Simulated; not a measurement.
# CdH2O2 (P-3m1): reference runs

Reference runs on CdH2O2: the cell as given and a disturbed copy.

Everything below comes from runs of the program. Logs are shortened: lines on timing, memory, paths and dates and some standing lists are left out, and cuts for length are marked.

### 1 Starting point

The structure is trigonal, space group P-3m1 (No. 164). Conventional cell: a = 3.516 Å, b = 3.516 Å, c = 4.643 Å, α = 90.00°, β = 90.00°, γ = 120.00°. Cd (site symmetry -3m) has 6 O at 2.32 Å as nearest neighbours. O (site symmetry 3m) has 1 H at 0.97 Å as nearest neighbours. Around H (site symmetry 3m) lie 1 O at 0.97 Å.

The cell comes from a database or a generator and needn't be the stable form of this composition.

### 2 Single point, PBE

The input, input.yaml:

```yaml
crystal:
  lattice:
    - [3.5155259648, 0.0, 0.0]
    - [-1.7577629824, 3.0445347932, 0.0]
    - [0.0, 0.0, 4.64297929]
  atoms:
    - { symbol: Cd, position: [0.0, 0.0, 0.0] }
    - { symbol: O, position: [0.3333333333, 0.6666666667, 0.240628] }
    - { symbol: O, position: [0.6666666667, 0.3333333333, 0.759372] }
    - { symbol: H, position: [0.3333333333, 0.6666666667, 0.44903928] }
    - { symbol: H, position: [0.6666666667, 0.3333333333, 0.55096072] }
hamiltonian:
  xc: pbe
  pseudopotentials: { kind: paw }
kpoints:
  mp_grid: { grid: [9, 9, 6] }
scf:
  occupations: { method: fermi_dirac, width: 0.05 }
output:
  forces: true
  stress: true
  eigenvalues: true
```

Potentials or basis: built-in PAW.

On the command line:

```
$ dft run input.yaml --threads 2 --pin off --max-ram 5120MiB --backend cpu --events-out ev --progress --plain --runs-dir out
```

The log of the run:

```text
Warning: RAYON_NUM_THREADS=2 ignored (pool sized by the plan → 2); use --threads N
Engine: dft, aarch64-unknown-linux-gnu
Pseudopotentials: kind: paw
Pseudopotential: Cd, paw, valence charge 20, recommended cutoff 420 eV (normal), Cd.paw
Pseudopotential: O, paw, valence charge 6, recommended cutoff 420 eV (normal), O.paw
Pseudopotential: H, paw, valence charge 1, recommended cutoff 420 eV (normal), H.paw
Functional definition: PBE
  parameter kappa = 0.804
  parameter beta = 0.06672455060314922
  exchange = pbe_x(kappa = kappa, mu = beta*pi^2/3)
  correlation = pbe_c(beta = beta)
Crystal: 5 atoms, lattice volume = 49.694 Å³
Basis set: ecut = 420 eV, 981 PW (Γ), exchange–correlation on 48×48×64 points (8 copies of the dense FFT grid, shifted against one another)
Bands: 22, of which v1, the nominal top of the filled ones, is band 17 counted from 1 (16 counted from 0)
Symmetry: 12 space group operations
Space group: P-3m1 (ITA 164), of the structure as read, at distance tolerance 3.7e-5 Å
k-points: 62 of 486
Non-local potential: Cd, projectors of the file, l = 0: 3, l = 1: 2, l = 2: 2, l = 3: 1
Non-local potential: O, projectors of the file, l = 0: 2, l = 1: 2, l = 2: 1
Non-local potential: H, projectors of the file, l = 0: 2, l = 1: 1
PAW form: soft (Blöchl's): semilocal exchange-correlation on the pseudo side does not see the compensation charge
PAW one-centre angular grid: Cd, 590 points (default); XC on 64 Gauss nodes
PAW one-centre angular grid: O, 110 points (default); XC on 64 Gauss nodes
PAW one-centre angular grid: H, 110 points (default); XC on 64 Gauss nodes
Initial density: superposition of atomic densities (neutral atoms: chi_scale 0, normalization atom), corrected by the library's trained network
Initial wavefunctions: pseudopotential atomic-orbital guess
Functional: x = pbe(κ = 0.804, μ = 0.2195149727645171), c = pbe(β = 0.06672455060314922)
SCF iter   1: F=—  HF=-9421.255204 eV  |F-HF|=—  |Δ(HF+E_count)|=         —  Δρ=1.56e-3  dr2=1.01e-3  ethr=1.77e-3  ⟨swp⟩=5.9  Hψ=5734  notcnv=0
preconditioner: auto → Resta (q_TF=auto, 2.561 Å⁻¹)  ε∞=4.2  [insulator: Δε(μ)=1.774 eV  Ē_g=15.056 eV  σ=0.050 eV  W_gap=1.00  n_scr=20 (ndim 8)  ℏωp=26.9 eV  f_vac=0.075  D(μ)=0.00/eV (n_scr^D=0)  ε∞_Penn≈4.2]
SCF iter   2: F=—  HF=-9421.255576 eV  |F-HF|=—  |Δ(HF+E_count)|=   3.73e-4  Δρ=8.02e-4  dr2=2.06e-4  ethr=2.97e-6  ⟨swp⟩=2.2  Hψ=2686  notcnv=0
SCF iter   3: F=—  HF=-9421.255373 eV  |F-HF|=—  |Δ(HF+E_count)|=   2.03e-4  Δρ=3.15e-4  dr2=6.05e-5  ethr=6.05e-7  ⟨swp⟩=2.0  Hψ=2023  notcnv=0
SCF iter   4: F=—  HF=-9421.255354 eV  |F-HF|=—  |Δ(HF+E_count)|=   1.84e-5  Δρ=8.17e-5  dr2=5.02e-6  ethr=1.78e-7  ⟨swp⟩=2.1  Hψ=1948  notcnv=0
SCF iter   5: F=—  HF=-9421.255357 eV  |F-HF|=—  |Δ(HF+E_count)|=   3.07e-6  Δρ=3.37e-5  dr2=5.93e-7  ethr=1.48e-8  ⟨swp⟩=2.3  Hψ=1974  notcnv=0
SCF iter   6: F=-9421.255358 eV  HF=-9421.255358 eV  |F-HF|=6.70e-8  |Δ(HF+E_count)|=   7.80e-7  Δρ=1.01e-5  dr2=5.17e-8  ethr=2.94e-10  ⟨swp⟩=8.0  Hψ=6206  notcnv=0
SCF 1 converged in 6 iterations: F = -9421.255358 eV  dr2 = 5.17e-8
SCF converged after 6 iterations
Free energy (F): -9421.255358 eV
Harris-Foulkes:  -9421.255358 eV  (|F-HF|=6.70e-8)
Internal energy: -9421.255358 eV  (E = F + TS)
E sigma→0 (E₀):  -9421.255358 eV
Fermi energy:    7.069254 eV
--- Per-component energies (eV) ---
  E_band       = -520.680281
  E_kinetic    = 883.808234
  E_local      = -4541.390449  (includes V_loc(G=0)·N_el)
  E_nonlocal   = 136.225397
  E_hartree    = 2024.928878
  E_xc         = -340.996126
  E_vxc        = -431.404583  (∫ρ·V_xc dr)
  E_paw        = -4403.761089  (= ΣΔE_a)
  E_vpaw       = -617.770429  (= ΣTr[D̂ρ^β])
  E_aug_tail   = 0.002399  (compensation charges beyond the density's cutoff)
  E_ewald      = -3180.072603
  E_smearing   = -0.000000  (= −TS)
  E_closure    = -0.000000  (closes the sum)
  Σ components = -9421.255358   (vs F -9421.255358, Δ=0.00e0)
--- Forces (eV/Å), atoms counted from 1 ---
  atom   1  Cd     0.00000000    -0.00000000     0.00000000
  atom   2  O      0.00000000     0.00000000    -0.24162905
  atom   3  O     -0.00000000    -0.00000000     0.24162905
  atom   4  H      0.00000000    -0.00000000     0.24569633
  atom   5  H      0.00000000     0.00000000    -0.24569633
  max |Σ_I F_I| component: 5.55e-17 eV/Å
--- Stress (GPa, compression-positive) ---
        3.355385       0.000000       0.000000
       -0.000000       3.355385      -0.000000
        0.000000      -0.000000       3.817245
  P = ⅓ Tr σ = 3.5093 GPa (35.093 kbar)
--- Band table (eV; the first three rows and the last of 62) ---
  k-point 0: bands = ["-93.5592", "-54.6947", "-54.6431", "-54.6431", "-12.4194", "-11.4187", "-1.4800", "-0.2859", "-0.2859", "0.4393", "0.4393", "1.1485", "1.8757", "5.0785", "5.0785", "5.7811", "5.7811", "7.8810", "12.4166", "16.2465", "19.0820", "19.0820"]
  k-point 1: bands = ["-93.5592", "-54.6947", "-54.6430", "-54.6430", "-12.3633", "-11.4872", "-1.3703", "-0.2821", "-0.2821", "0.4369", "0.4369", "1.1270", "1.6593", "5.0050", "5.0050", "5.8639", "5.8639", "8.2763", "12.3279", "16.0745", "19.0654", "19.0654"]
  k-point 2: bands = ["-93.5592", "-54.6947", "-54.6430", "-54.6430", "-12.2131", "-11.6624", "-1.1053", "-0.2748", "-0.2748", "0.4322", "0.4322", "1.0027", "1.2905", "4.8885", "4.8885", "5.9979", "5.9979", "9.2780", "11.7285", "16.2752", "18.6847", "19.0493"]
  k-point 61: bands = ["-93.5590", "-54.6940", "-54.6472", "-54.6472", "-11.7659", "-11.7659", "-0.5167", "-0.5167", "0.0869", "0.0869", "0.4659", "1.5646", "1.5646", "2.9883", "3.7280", "5.2104", "5.2104", "13.2790", "14.4238", "14.9618", "14.9618", "16.4584"]
```

Run time: 1.3 s. Hardware: 2 threads of Arm Neoverse V2, shared host; peak memory 0.34 GiB.

What came out:

```yaml
Free_energy: -9421.2554 eV
Pressure: 3.5 GPa
Largest_force: 0.246 eV/Å
Band_gap_on_the_k_mesh: 1.77 eV, indirect (least direct gap 2.10 eV)
```

Forces in eV/Å, atoms in the order of the input:
```
Cd   0.000  0.000  0.000
O    0.000  0.000 -0.242
O    0.000  0.000  0.242
H    0.000  0.000  0.246
H    0.000  0.000 -0.246
```

Caveat: odd divisions of the mesh miss points on the zone boundary, where band edges often lie, so the gap on the mesh can be too wide; the pressure holds a Pulay correction of +0.7 GPa for the finite cutoff.

### 3 Single point, PBE (atoms moved at random, drawn with an rms of 0.05 Å)

The input, input.yaml:

```yaml
crystal:
  lattice:
    - [3.5155259648, 0.0, 0.0]
    - [-1.7577629824, 3.0445347932, 0.0]
    - [0.0, 0.0, 4.64297929]
  atoms:
    - { symbol: Cd, position: [0.003887, -0.005842, 0.001726] }
    - { symbol: O, position: [0.313405, 0.661985, 0.244211] }
    - { symbol: O, position: [0.665811, 0.331214, 0.763477] }
    - { symbol: H, position: [0.342071, 0.671787, 0.451864] }
    - { symbol: H, position: [0.677359, 0.329197, 0.551625] }
hamiltonian:
  xc: pbe
  pseudopotentials: { kind: paw }
kpoints:
  mp_grid: { grid: [9, 9, 6] }
scf:
  occupations: { method: fermi_dirac, width: 0.05 }
output:
  forces: true
  stress: true
  eigenvalues: true
```

Potentials or basis: built-in PAW.

On the command line:

```
$ dft run input.yaml --threads 2 --pin off --max-ram 5120MiB --backend cpu --events-out ev --progress --plain --runs-dir out
```

The log of the run:

```text
Warning: RAYON_NUM_THREADS=2 ignored (pool sized by the plan → 2); use --threads N
Engine: dft, aarch64-unknown-linux-gnu
Pseudopotentials: kind: paw
Pseudopotential: Cd, paw, valence charge 20, recommended cutoff 420 eV (normal), Cd.paw
Pseudopotential: O, paw, valence charge 6, recommended cutoff 420 eV (normal), O.paw
Pseudopotential: H, paw, valence charge 1, recommended cutoff 420 eV (normal), H.paw
Functional definition: PBE
  parameter kappa = 0.804
  parameter beta = 0.06672455060314922
  exchange = pbe_x(kappa = kappa, mu = beta*pi^2/3)
  correlation = pbe_c(beta = beta)
Crystal: 5 atoms, lattice volume = 49.694 Å³
Basis set: ecut = 420 eV, 981 PW (Γ), exchange–correlation on 48×48×64 points (8 copies of the dense FFT grid, shifted against one another)
Bands: 22, of which v1, the nominal top of the filled ones, is band 17 counted from 1 (16 counted from 0)
Symmetry: 1 space group operations
Space group: P1 (ITA 1), of the structure as read, at distance tolerance 3.7e-5 Å
k-points: 244 of 486 (time reversal used)
Non-local potential: Cd, projectors of the file, l = 0: 3, l = 1: 2, l = 2: 2, l = 3: 1
Non-local potential: O, projectors of the file, l = 0: 2, l = 1: 2, l = 2: 1
Non-local potential: H, projectors of the file, l = 0: 2, l = 1: 1
PAW form: soft (Blöchl's): semilocal exchange-correlation on the pseudo side does not see the compensation charge
PAW one-centre angular grid: Cd, 590 points (default); XC on 64 Gauss nodes
PAW one-centre angular grid: O, 110 points (default); XC on 64 Gauss nodes
PAW one-centre angular grid: H, 110 points (default); XC on 64 Gauss nodes
Initial density: superposition of atomic densities (neutral atoms: chi_scale 0, normalization atom), corrected by the library's trained network
Initial wavefunctions: pseudopotential atomic-orbital guess
Functional: x = pbe(κ = 0.804, μ = 0.2195149727645171), c = pbe(β = 0.06672455060314922)
SCF iter   1: F=—  HF=-9421.237650 eV  |F-HF|=—  |Δ(HF+E_count)|=         —  Δρ=1.59e-3  dr2=1.04e-3  ethr=1.77e-3  ⟨swp⟩=5.9  Hψ=22570  notcnv=0
preconditioner: auto → Resta (q_TF=auto, 2.561 Å⁻¹)  ε∞=4.2  [insulator: Δε(μ)=1.721 eV  Ē_g=15.011 eV  σ=0.050 eV  W_gap=1.00  n_scr=20 (ndim 8)  ℏωp=26.9 eV  f_vac=0.075  D(μ)=0.00/eV (n_scr^D=0)  ε∞_Penn≈4.2]
SCF iter   2: F=—  HF=-9421.238439 eV  |F-HF|=—  |Δ(HF+E_count)|=   7.88e-4  Δρ=8.09e-4  dr2=2.09e-4  ethr=3.05e-6  ⟨swp⟩=2.2  Hψ=10544  notcnv=0
SCF iter   3: F=—  HF=-9421.238126 eV  |F-HF|=—  |Δ(HF+E_count)|=   3.12e-4  Δρ=3.19e-4  dr2=6.08e-5  ethr=6.14e-7  ⟨swp⟩=2.0  Hψ=7874  notcnv=0
SCF iter   4: F=—  HF=-9421.238101 eV  |F-HF|=—  |Δ(HF+E_count)|=   2.52e-5  Δρ=8.27e-5  dr2=5.08e-6  ethr=1.79e-7  ⟨swp⟩=2.1  Hψ=7738  notcnv=0
SCF iter   5: F=—  HF=-9421.238105 eV  |F-HF|=—  |Δ(HF+E_count)|=   3.20e-6  Δρ=3.48e-5  dr2=6.33e-7  ethr=1.49e-8  ⟨swp⟩=2.4  Hψ=7762  notcnv=0
SCF iter   6: F=—  HF=-9421.238105 eV  |F-HF|=—  |Δ(HF+E_count)|=   8.29e-7  Δρ=1.77e-5  dr2=1.34e-7  ethr=2.94e-10  ⟨swp⟩=8.0  Hψ=24865  notcnv=0
SCF iter   7: F=-9421.238105 eV  HF=-9421.238105 eV  |F-HF|=6.01e-9  |Δ(HF+E_count)|=   6.64e-8  Δρ=9.51e-6  dr2=3.69e-8  ethr=2.94e-10  ⟨swp⟩=6.0  Hψ=22362  notcnv=0
SCF 1 converged in 7 iterations: F = -9421.238105 eV  dr2 = 3.69e-8
SCF converged after 7 iterations
Free energy (F): -9421.238105 eV
Harris-Foulkes:  -9421.238105 eV  (|F-HF|=6.01e-9)
Internal energy: -9421.238105 eV  (E = F + TS)
E sigma→0 (E₀):  -9421.238105 eV
Fermi energy:    7.065579 eV
--- Per-component energies (eV) ---
  E_band       = -520.250980
  E_kinetic    = 883.376461
  E_local      = -4541.487449  (includes V_loc(G=0)·N_el)
  E_nonlocal   = 136.106847
  E_hartree    = 2025.352046
  E_xc         = -340.927310
  E_vxc        = -431.319366  (∫ρ·V_xc dr)
  E_paw        = -4403.651626  (= ΣΔE_a)
  E_vpaw       = -617.632162  (= ΣTr[D̂ρ^β])
  E_aug_tail   = 0.002437  (compensation charges beyond the density's cutoff)
  E_ewald      = -3180.009512
  E_smearing   = -0.000000  (= −TS)
  E_closure    = -0.000000  (closes the sum)
  Σ components = -9421.238105   (vs F -9421.238105, Δ=0.00e0)
--- Forces (eV/Å), atoms counted from 1 ---
  atom   1  Cd    -0.31124566     0.08615792     0.01421035
  atom   2  O      0.28394083    -0.03755053    -0.18871114
  atom   3  O      0.09465362    -0.05816948    -0.55303771
  atom   4  H     -0.03773166    -0.02740034     0.21946180
  atom   5  H     -0.02962003     0.03696142     0.50807499
  max |Σ_I F_I| component: 2.90e-6 eV/Å
--- Stress (GPa, compression-positive) ---
        3.437977      -0.363782       0.582065
       -0.363782       3.668596      -0.142146
        0.582066      -0.142146       1.549892
  P = ⅓ Tr σ = 2.8855 GPa (28.855 kbar)
--- Band table (eV; the first three rows and the last of 244) ---
  k-point 0: bands = ["-93.5556", "-54.6912", "-54.6437", "-54.6356", "-12.3734", "-11.3627", "-1.4676", "-0.3177", "-0.2780", "0.4319", "0.4451", "1.1619", "1.9530", "5.0334", "5.1472", "5.7321", "5.8373", "7.8630", "12.4066", "16.2110", "18.9564", "19.2255"]
  k-point 1: bands = ["-93.5556", "-54.6911", "-54.6437", "-54.6356", "-12.3168", "-11.4321", "-1.3566", "-0.3163", "-0.2742", "0.4295", "0.4427", "1.1425", "1.7317", "4.9724", "5.0602", "5.8249", "5.9093", "8.2652", "12.3250", "16.0295", "18.9576", "19.1720"]
  k-point 2: bands = ["-93.5556", "-54.6912", "-54.6437", "-54.6356", "-12.1650", "-11.6095", "-1.0874", "-0.3176", "-0.2672", "0.4248", "0.4379", "1.0436", "1.3364", "4.8711", "4.9301", "5.9671", "6.0320", "9.2782", "11.7371", "16.2051", "18.5511", "19.0187"]
  k-point 243: bands = ["-93.5554", "-54.6906", "-54.6483", "-54.6377", "-11.9217", "-11.5754", "-0.9019", "-0.2044", "-0.0094", "0.2378", "0.5352", "0.9171", "2.5047", "3.1680", "3.9239", "4.4718", "5.7681", "11.7062", "14.1141", "15.0969", "15.2197", "17.9973"]
```

It took 9.6 s on 2 threads of Arm Neoverse V2, shared host; peak memory 0.51 GiB.

Results:

```
Free energy            : -9421.2381 eV
Pressure               : 2.9 GPa
Largest force          : 0.564 eV/Å
Band gap on the k mesh : 1.71 eV, indirect (least direct gap 2.03 eV)
```

Forces in eV/Å, atoms in the order of the input:
```
Cd  -0.311  0.086  0.014
O    0.284 -0.038 -0.189
O    0.095 -0.058 -0.553
H   -0.038 -0.027  0.219
H   -0.030  0.037  0.508
```

Stress tensor (GPa, compression positive):
```
 3.44 -0.36  0.58
-0.36  3.67 -0.14
 0.58 -0.14  1.55
```

Caveat: odd divisions of the mesh miss points on the zone boundary, where band edges often lie, so the gap on the mesh can be too wide; the pressure holds a Pulay correction of +0.7 GPa for the finite cutoff. A k mesh can miss the band edges.
